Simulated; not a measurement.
## What DFT gives for NiCl2

```
CELL_PARAMETERS angstrom
1.03794 -3.43785 0.00000
6.21232 0.00000 0.00000
5.20308 -0.30471 6.07154
ATOMIC_POSITIONS crystal
Ni 0.00000 0.00000 0.00000
Ni 0.50000 0.50000 0.50000
Cl 0.12500 0.12500 0.62500
Cl 0.62500 0.62500 0.12500
Cl 0.37500 0.37500 0.87500
Cl 0.87500 0.87500 0.37500
```

Method: PBE, spin-orbit coupling; PAW, plane waves to 420 eV, 5×5×5 Γ-centred mesh, fermi-dirac occupations (width 0.1 eV), atoms fixed.

Magnetic state (reached from a saved solution, and it need not be the lowest): Ni1 along (-0.89, -0.42, 0.19), Ni2 along (-0.89, -0.42, 0.19).

Give the spin moments.

Ni1 1.51, Ni2 1.51 μB of spin moment in Bader basins; net size 3.98 μB a cell.

What does the stress say?

The pressure is -5.8 GPa (compression positive), so with the atoms held at these fractions the cell would first shrink; the forces are large, so a full relaxation may end otherwise. The principal stresses -7.0, -5.5, -5.1 GPa differ, so its shape would change too.

Which atom feels the largest force, and which way?

The largest is on Cl3 (and as large on other atoms): 1.31 eV/Å, components (1.24, 0.37, 0.23). It makes 54° with the line to a nearest neighbour, Ni1 at 2.52 Å.

What is the character of the valence top and the conduction bottom?

Within 0.7 eV of the edges, the states project mainly on Ni d (69 %) and Cl p (30 %) below the gap and on Ni d (73 %) and Cl p (26 %) above it.

Is there a gap, and of what kind?

The gap is 1.13 eV, indirect (the least direct gap found is 1.20 eV). A semilocal functional usually gives too small a gap.

Origin: a database entry at a rescaled volume. Caveats: gaps of Fe, Co and Ni magnets come out low on these datasets; the SCF threshold is loose for a stress.

Cost: the run behind this (6 atoms in its input) took 4.8 min (wall time) on 2 threads (processor not recorded). The program was a development build.
